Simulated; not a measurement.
Geometry optimisation: input, command and trajectory.

```yaml
crystal:
  lattice:
    - [1.5312540583, -2.254713619, 0.0]
    - [1.6093052538, 2.3073488645, 0.0]
    - [0.0, 0.0, 4.3103715248]
  atoms:
    - { symbol: Zn, position: [0.5, 0.5, 0.5135465817] }
    - { symbol: Ag, position: [0.0, 0.0, -0.0135465817] }
basis:
  ecutwfc: 420
kpoints:
  mp_grid: { grid: [14, 14, 8] }
hamiltonian:
  xc: pbe
scf:
  occupations: { method: gaussian, width: 0.1 }
output:
  forces: true
  stress: true
  eigenvalues: true
  write_density: true
  write_potential: true
  elf: true
  volumetric_format: npy
relax:
  adjacent_minimum: "off"
  f_tol: 0.02
  max_steps: 40
```

```bash
dft run input.yaml --threads 1 --pin off --max-ram 1331MiB --backend cpu --events-out ev --progress --plain --runs-dir out
```

All numbers below come from DFT PBE, scalar-relativistic, plane waves, PAW.

Of 4 frames 4 are shown, positions in Å and forces in eV/Å; the SCF threshold varies from step to step.

```xyz
2
Lattice="1.5313 -2.2547 0.0000 1.6093 2.3073 0.0000 0.0000 0.0000 4.3104" Properties=species:S:1:pos:R:3:forces:R:3 pbc="T T T" step=1 free_energy_over_end_meV_per_atom=22.30
Zn    1.5703    0.0263    2.2136    0.0000    0.0000   -0.7710
Ag    0.0000    0.0000   -0.0584    0.0000    0.0000    0.7710
2
Lattice="1.5313 -2.2547 0.0000 1.6093 2.3073 0.0000 0.0000 0.0000 4.3104" Properties=species:S:1:pos:R:3:forces:R:3 pbc="T T T" step=2 free_energy_over_end_meV_per_atom=0.81
Zn    1.5703    0.0263    2.1663    0.0000    0.0000   -0.1440
Ag    0.0000    0.0000   -0.0111    0.0000    0.0000    0.1450
2
Lattice="1.5313 -2.2547 0.0000 1.6093 2.3073 0.0000 0.0000 0.0000 4.3104" Properties=species:S:1:pos:R:3:forces:R:3 pbc="T T T" step=3 free_energy_over_end_meV_per_atom=0.00
Zn    1.5703    0.0263    2.1553    0.0000    0.0000   -0.0010
Ag    0.0000    0.0000   -0.0001    0.0000    0.0000    0.0010
2
Lattice="1.5313 -2.2547 0.0000 1.6093 2.3073 0.0000 0.0000 0.0000 4.3104" Properties=species:S:1:pos:R:3:forces:R:3 pbc="T T T" step=4 free_energy_over_end_meV_per_atom=0.00
Zn    1.5703    0.0263    2.1553    0.0000    0.0000   -0.0010
Ag    0.0000    0.0000   -0.0001    0.0000    0.0000    0.0010
```

Time: 4 min on 1 thread of Arm Neoverse N1, with other jobs on the host, peak memory 0.63 GiB.